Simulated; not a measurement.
# Run, ScCuO2

input.yaml

```yaml
crystal:
  lattice:
    - [3.26404022, 0.0, 0.0]
    - [-1.63202011, 2.82674259, 0.0]
    - [0.0, 0.0, 11.56392392]
  atoms:
    - { symbol: Cu, position: [0.3333, 0.6667, 0.25] }
    - { symbol: Cu, position: [0.6666, 0.3333, 0.75] }
    - { symbol: Sc, position: [0.0, 0.0, 0.0] }
    - { symbol: Sc, position: [0.0, 0.0, 0.5] }
    - { symbol: O, position: [0.3333, 0.6667, 0.08955] }
    - { symbol: O, position: [0.6666, 0.3333, 0.58955] }
    - { symbol: O, position: [0.3333, 0.6667, 0.41045] }
    - { symbol: O, position: [0.6667, 0.3334, 0.91045] }
  symmetry: { tolerance: 0.0003 }
kpoints:
  mp_grid: { grid: [9, 9, 3], shift: [0, 0, 0] }
  band_path:
    path:
      - [0.0, 0.0, 0.0]
      - [0.49999994, 7.0e-08, 0.0]
      - [0.3333333, 0.33333344, 0.0]
      - [0.0, 0.0, 0.0]
      - [0.0, 0.0, 0.5]
      - [0.49999994, 7.0e-08, 0.5]
      - [0.3333333, 0.33333344, 0.5]
      - [0.0, 0.0, 0.5]
      - [0.49999994, 7.0e-08, 0.5]
      - [0.49999994, 7.0e-08, 0.0]
      - [0.3333333, 0.33333344, 0.5]
    npoints: 6
magnetization:
  spin_polarized: false
scf:
  occupations: { method: fermi_dirac }
  lower_state_search: "off"
  max_iter: 200
hamiltonian:
  pseudopotentials: { kind: paw }
  xc: r2scan
basis:
  ecutwfc: 500
  fft_grid_basis: typed
output:
  forces: true
  stress: true
  eigenvalues: true
  bader: true
  populations: true
  elf: true
  write_potential: true
  volumetric_format: npy
  dos:
    e_range: [-12, 8]
    de: 0.05
    projected: { site_lists: { Cu: [Cu], O: [O], Sc: [Sc] } }
checkpoint:
  read: saved_state
```

The run starts from an earlier solution of this cell. 

Output (shortened):

```
Free energy (F): -19828.2472 eV
Harris-Foulkes:  -19828.2472 eV  (|F-HF|=2.79e-9)
Internal energy: -19828.2472 eV  (E = F + TS)
E sigma→0 (E₀):  -19828.2472 eV
Entropy (-TS):    0.0000 eV (-0.000 meV/atom)
Fermi energy:    10.0777 eV
--- Per-component energies (eV) ---
  E_band       = -1396.4124
  E_kinetic    = 1825.6361
  E_local      = -13426.4126  (includes V_loc(G=0)·N_el)
  E_nonlocal   = 1146.5920
  E_hartree    = 5667.0709
  E_xc         = -661.5681
  E_vxc        = -954.7614  (∫ρ·V_xc dr)
  E_paw        = -5930.6570  (= ΣΔE_a)
  E_vpaw       = -1385.1252  (= ΣTr[D̂ρ^β])
  E_aug_tail   = 0.0044  (compensation charges beyond the density's cutoff)
  E_vtau       = 63.4967  (kinetic-family band-sum trace: ∫τ·v_τ [+ j·A + Jᵃ·Aᵃ] dr)
  E_ewald      = -8447.7060
  E_core_change = -1.2070  (= ΣΔE_core)
  E_smearing   =  0.0000  (= −TS)
--- Forces (eV/Å), atoms counted from 1 ---
  atom   1  Cu     0.0000     0.0000     0.0000
  atom   2  Cu     0.0000     0.0000     0.0000
  atom   3  Sc     0.0000     0.0000     0.0000
  atom   4  Sc     0.0000     0.0000     0.0000
  atom   5  O      0.0000     0.0000    -0.0125
  atom   6  O      0.0000     0.0000    -0.0125
  atom   7  O      0.0000     0.0000     0.0125
  atom   8  O      0.0000     0.0000     0.0125
--- Stress (GPa, compression-positive) ---
       -5.7334       0.0000       0.0000
        0.0000      -5.7334       0.0000
        0.0000       0.0000      -9.3652
  P = ⅓ Tr σ = -6.9440 GPa (-69.440 kbar)
--- Bader charges: 8 sites ---
  site symbol  charge [e]  shift [e]
     0     Cu      0.5830     0.0048
     1     Cu      0.5830     0.0048
     2     Sc      2.1065     0.0004
     3     Sc      2.1065     0.0004
     4      O     -1.3448     0.0026
     5      O     -1.3448     0.0026
     6      O     -1.3447     0.0026
     7      O     -1.3447     0.0026
```

Total energies depend on the potentials used, so only differences within one code and one set of settings carry meaning.

Origin: a database entry at a rescaled volume.

Timing: the run behind this (8 atoms in its input) took 98 s (wall time) on one thread (processor not recorded). The program was a development build.
